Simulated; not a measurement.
# BaSn5 (P6/mmm): equation of state

One table from this session's results is given with a row withheld; the runs are named, their logs left out.

Computed with an electronic-structure code (DFT PBE, scalar-relativistic, plane waves, PAW, unless a step's input says otherwise).

**The starting structure**

Symmetry: P6/mmm, No. 191, hexagonal system. The conventional cell has a = 5.457 Å, b = 5.457 Å, c = 7.191 Å, α = 90.00°, β = 90.00°, γ = 120.00°. Around Ba (site symmetry 6/mmm) lie 14 Sn at 3.60 to 3.78 Å. Sn (site symmetry 3m) has 4 Sn at 3.00 to 3.15 Å as nearest neighbours. Sn (site symmetry 6/mmm) is surrounded by 12 Sn at 3.49 Å and 2 Ba at 3.60 Å.

As a file:

```
Ba Sn
1.0
     5.45727    0.00000    0.00000
    -2.72863    4.72613    0.00000
     0.00000    0.00000    7.19072
Ba Sn
1 5
Direct
  0.00000 0.00000 0.50000
  0.66667 0.33333 0.79114
  0.00000 0.00000 0.00000
  0.66667 0.33333 0.20886
  0.33333 0.66667 0.20886
  0.33333 0.66667 0.79114
```

This cell comes from an earlier session at PBE: 30.910 Å³/atom at 0.00 GPa, on a 8×8×6 mesh.

Volume factors to run: 0.980, 1.020, 0.960, 1.040.

Set-up of the first run:

input.yaml

```yaml
crystal:
  lattice:
    - [5.4206427392, 0.0, 0.0]
    - [-2.7103213696, 4.694414317, 0.0]
    - [0.0, 0.0, 7.1424563934]
  atoms:
    - { symbol: Ba, position: [0.0, 0.0, 0.5] }
    - { symbol: Sn, position: [0.6666666667, 0.3333333333, 0.7911405948] }
    - { symbol: Sn, position: [0.0, 0.0, 0.0] }
    - { symbol: Sn, position: [0.6666666667, 0.3333333333, 0.2088594052] }
    - { symbol: Sn, position: [0.3333333333, 0.6666666667, 0.2088594052] }
    - { symbol: Sn, position: [0.3333333333, 0.6666666667, 0.7911405948] }
basis:
  ecutwfc: 420
  ecutrho_ratio: 4
kpoints:
  mp_grid: { grid: [8, 8, 6] }
hamiltonian:
  xc: pbe
scf:
  occupations: { method: gaussian, width: 0.05 }
output:
  forces: true
  stress: true
  eigenvalues: true
relax:
  f_tol: 0.01
  max_steps: 40
  cell: { stress_tol: 0.1, fix: [volume] }
```

Command:

```
dft run input.yaml --threads 4 --pin off --max-ram 10240MiB --backend cpu --events-out ev --progress --plain --runs-dir out
```

Steps of the session up to this table: At 0.980 of the relaxed volume; Volume × 1.020; At 0.960 of the relaxed volume; Volume × 1.040.

One table of the session follows, with a row left open; its other results are not shown here.

It belongs to the step «The fit». 

| volume (Å³/atom) | energy (meV/atom) | pressure (GPa) |
| --- | --- | --- |
| 29.674 | 5.42 | 1.50 |
| 30.292 | ? | ? |
| 30.910 | 0.00 | 0.00 |
| 31.528 | 1.33 | -0.64 |
| 32.147 | 4.98 | -1.21 |

Estimate the missing values for volume (Å³/atom) = 30.292.

Worked estimate for «energy (meV/atom)». A straight line through the neighbours (29.674, 5.42) and (30.910, 0.00) gives 5.42 + (0.00 − 5.42) × (30.292 − 29.674) / (30.910 − 29.674) = 2.71; a parabola fitted to 3 rows on both sides gives 1.36.

The run gave: energy (meV/atom): 1.27; pressure (GPa): 0.70. In «energy (meV/atom)» the line misses by +1.44 and the parabola by +0.09.

Wall-clock times with 6 atoms in the input, where recorded: PBE fixed-volume relaxation (4 runs), 27 to 34 s each; PBE single point, 46 s. They ran on 4 threads of Intel Xeon at 2.7 GHz. This isn't a like-for-like benchmark. The hosts were shared, so the times are rough. The program was a development build.
